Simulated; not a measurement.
**Debugging a calculation of Fe₃Co**

Intended: Fe₃Co, PBEsol, plane waves and PAW. The input:

```yaml
crystal:
  lattice:
    - [4.023579445, 0.0, 0.0]
    - [0.0, 4.023579445, 0.0]
    - [0.0, 0.0, 2.82770517]
  atoms:
    - { symbol: Fe, position: [0.5, 0.5, 0.0], spin: 2.6 }
    - { symbol: Fe, position: [0.5, 0.0, 0.5], spin: 2.87 }
    - { symbol: Fe, position: [0.0, 0.5, 0.5], spin: 2.87 }
    - { symbol: Co, position: [0.0, 0.0, 0.0], spin: 1.99 }
basis:
  ecutwfc: 420
kpoints:
  mp_grid: { grid: [10, 10, 14] }
hamiltonian:
  xc: pbesol
scf:
  occupations: { method: gaussian, width: 0.1 }
  max_iter: 12
  convergence: { dr2_threshold: "1e-19 eV" }
output:
  forces: true
  stress: true
  eigenvalues: true
  populations: true
magnetization:
  spin_polarized: true
```

Command:

```bash
dft run input.yaml --threads 1 --pin off --max-ram 2560MiB --backend cpu --events-out ev --progress --plain --runs-dir out
```

From the log (HF is the Harris–Foulkes energy, dr2 the density residual in eV):

```text
Pseudopotential: Fe, paw, valence charge 16, recommended cutoff 420 eV (normal)
Pseudopotential: Co, paw, valence charge 17, recommended cutoff 420 eV (normal)
Crystal: 4 atoms, lattice volume = 45.778 Å³
Basis set: ecut = 420 eV, 913 PW (Γ), exchange–correlation on 54×54×40 points (8 copies of the dense FFT grid, shifted against one another)
Bands: 46, of which v1, the nominal top of the filled ones, is band 33 counted from 1 (32 counted from 0)
Symmetry: 16 space group operations
Space group: P4/mmm (ITA 123), of the structure as read, at distance tolerance 3.6e-5 Å
k-points: 168 of 1400
PAW frozen core: Fe, regenerated for the run's functional, and the local potential with it (the file was generated under x = pbe(κ = 0.804, μ = 0.2195), c = pbe(β = 0.0667))
PAW frozen core: Co, regenerated for the run's functional, and the local potential with it (the file was generated under x = pbe(κ = 0.804, μ = 0.2195), c = pbe(β = 0.0667))
Initial density: superposition of atomic densities
Starting moments: Σ|m| = 10.33 μB on 4 of 4 sites
SCF iter   1: HF=-18439.731633 eV  Δρ=8.32e-2 (↑7.28e-2 ↓8.32e-2) dr2=5.96e0  dr2_m=4.10e-1  M=8.996 μB ∫|m|=9.126 μB
spin=Collinear: Kerker preconditioning applied to the charge; magnetization (m = ρ↑ − ρ↓) channel mixes plain (no charge-response kernel on spin).
SCF iter   2: HF=-18437.685750 eV  Δρ=4.43e-2 (↑1.42e-2 ↓4.43e-2) dr2=6.69e-1  dr2_m=2.45e-1  M=9.349 μB ∫|m|=9.561 μB
SCF iter   3: HF=-18438.455799 eV  Δρ=1.90e-2 (↑1.84e-2 ↓1.90e-2) dr2=3.63e-2  dr2_m=1.25e-1  M=9.396 μB ∫|m|=9.706 μB
SCF iter   4: HF=-18439.415916 eV  Δρ=1.50e-2 (↑1.50e-2 ↓1.23e-2) dr2=1.53e-1  dr2_m=2.01e-2  M=9.295 μB ∫|m|=9.713 μB
   ...
SCF iter  10: HF=-18439.579621 eV  Δρ=2.32e-4 (↑8.61e-5 ↓2.32e-4) dr2=2.60e-5  dr2_m=2.93e-6  M=9.221 μB ∫|m|=9.694 μB
SCF iter  11: HF=-18439.579625 eV  Δρ=9.07e-5 (↑9.07e-5 ↓5.68e-5) dr2=5.49e-6  dr2_m=4.09e-7  M=9.220 μB ∫|m|=9.694 μB
SCF iter  12: HF=-18439.579625 eV  Δρ=2.77e-5 (↑2.77e-5 ↓1.80e-5) dr2=5.83e-7  dr2_m=3.15e-8  M=9.221 μB ∫|m|=9.694 μB
Error: did not converge after 12 iterations: dr2 = 5.83e-7 (threshold 1.00e-19), under the density mixer `msr1`, which `scf.mixing.algorithm: auto` chose by the deck's other keys (type `scf.mixing.algorithm: msr1` to keep it); raise `scf.max_iter`, which need not help a stalled SCF …
```

Problem. What is the cause?
A. Spin-orbit coupling without non-collinear spin
B. One k-point for a metal
C. A relaxation cut at too few steps
D. A smearing that washes the moments out
E. An SCF threshold too tight for the iterations allowed

Solution. E. The residual can't fall so far within the iterations allowed. The cure is the default threshold.

Fix (which also takes the starting moments of the reference run):

```diff
 crystal:
   atoms:
-    - { symbol: Fe, position: [0.5, 0.5, 0.0], spin: 2.6 }
-    - { symbol: Fe, position: [0.5, 0.0, 0.5], spin: 2.87 }
-    - { symbol: Fe, position: [0.0, 0.5, 0.5], spin: 2.87 }
+    - { symbol: Fe, position: [0.5, 0.5, 0.0], spin: 2.49 }
+    - { symbol: Fe, position: [0.5, 0.0, 0.5], spin: 2.83 }
+    - { symbol: Fe, position: [0.0, 0.5, 0.5], spin: 2.83 }
 scf:
-  max_iter: 12
-  convergence: { dr2_threshold: "1e-19 eV" }
```

With the mended input the run converges and gives a pressure of -7.83 GPa, site moments (μB) Fe +2.37, Fe +2.61 (×2), Co +1.81.

Time of the mended run: 88 s on 1 thread of Arm Neoverse V1 (shared host), peak memory 0.81 GiB.